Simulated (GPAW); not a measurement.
The system is InAs.

```
In As
1.0
     4.31140    0.00000    0.00000
    -2.15570    3.73378    0.00000
     0.00000    0.00000    7.08879
In As
2 2
Direct
  0.33333 0.66667 0.00059
  0.66667 0.33333 0.50059
  0.33333 0.66667 0.37491
  0.66667 0.33333 0.87491
```

Measurements of this composition are mostly on another form, of space group No. 216.

* Program: GPAW 26.7.0
* Task: relaxation of cell and atoms
* Functional: RPBE
* Dispersion: D3(BJ)
* Potentials or basis: the program's PAW data sets (release 1.2.1) made for this functional
* Cutoff: 600 eV
* Basis: pw
* k mesh: 7 × 7 × 4
* Occupations: fermi-dirac, width 0.05 eV
* Spin: no spin polarisation

At the start: pressure -5.9 GPa; volume 28.53 Å³/atom.

**Question.** Where does the relaxation end?

**Answer.** Over 25 steps the energy falls by 59.3 meV/atom and the volume is 25.62 Å³/atom (-10.2 %); space group P6_3mc (No. 186, to 0.05 Å).

The path:
| step | energy change (eV) | largest force (eV/Å) | pressure (GPa) | volume (Å³) |
| --- | --- | --- | --- | --- |
| 1 | 0.0000 | 0.0071 | -5.90 | 114.11 |
| 2 | -0.0319 | 0.0061 | -5.57 | 113.22 |
| 3 | -0.0875 | 0.0047 | -4.88 | 111.50 |
| 4 | -0.1523 | 0.0038 | -3.83 | 109.12 |
| 5 | -0.2078 | 0.0032 | -2.39 | 106.26 |
| 6 | -0.2359 | 0.0032 | -0.53 | 103.18 |
| 7 | -0.2252 | 0.0068 | 1.65 | 100.12 |
| 8 | -0.2257 | 0.0066 | 1.61 | 100.17 |
| 9 | -0.2266 | 0.0063 | 1.54 | 100.26 |
| 10 | -0.2280 | 0.0058 | 1.43 | 100.40 |
| 11 | -0.2296 | 0.0054 | 1.29 | 100.59 |
| 12 | -0.2313 | 0.0047 | 1.13 | 100.81 |
| 13 | -0.2330 | 0.0041 | 0.94 | 101.07 |
| 14 | -0.2346 | 0.0035 | 0.73 | 101.35 |
| 15 | -0.2360 | 0.0029 | 0.49 | 101.69 |
| 16 | -0.2369 | 0.0025 | 0.21 | 102.09 |
| 17 | -0.2371 | 0.0023 | -0.10 | 102.54 |
| 18 | -0.2371 | 0.0023 | -0.10 | 102.54 |
| 19 | -0.2371 | 0.0023 | -0.10 | 102.54 |
| 20 | -0.2371 | 0.0024 | -0.10 | 102.53 |
| 21 | -0.2371 | 0.0024 | -0.09 | 102.53 |
| 22 | -0.2371 | 0.0024 | -0.09 | 102.52 |
| 23 | -0.2371 | 0.0024 | -0.08 | 102.51 |
| 24 | -0.2372 | 0.0025 | -0.08 | 102.51 |
| 25 | -0.2372 | 0.0025 | -0.07 | 102.49 |

Final structure:
```cif
data_structure
_symmetry_space_group_name_H-M 'P 1'
_symmetry_Int_Tables_number 1
_cell_length_a 4.1655
_cell_length_b 4.1655
_cell_length_c 6.8209
_cell_angle_alpha 90.000
_cell_angle_beta 90.000
_cell_angle_gamma 120.000
_cell_volume 102.49
loop_
_atom_site_label
_atom_site_type_symbol
_atom_site_fract_x
_atom_site_fract_y
_atom_site_fract_z
_atom_site_occupancy
In1 In 0.33333 0.66667 0.00028 1
In2 In 0.66667 0.33333 0.50028 1
As1 As 0.33333 0.66667 0.37522 1
As2 As 0.66667 0.33333 0.87522 1
```

Caveat: the real-space grid changes only in steps as the cell moves.

Timing: the RPBE+D3(BJ) cell relaxation behind this (4 atoms in its input) took 13 min on one thread of Arm Neoverse V2. The host was shared, so the time is rough.
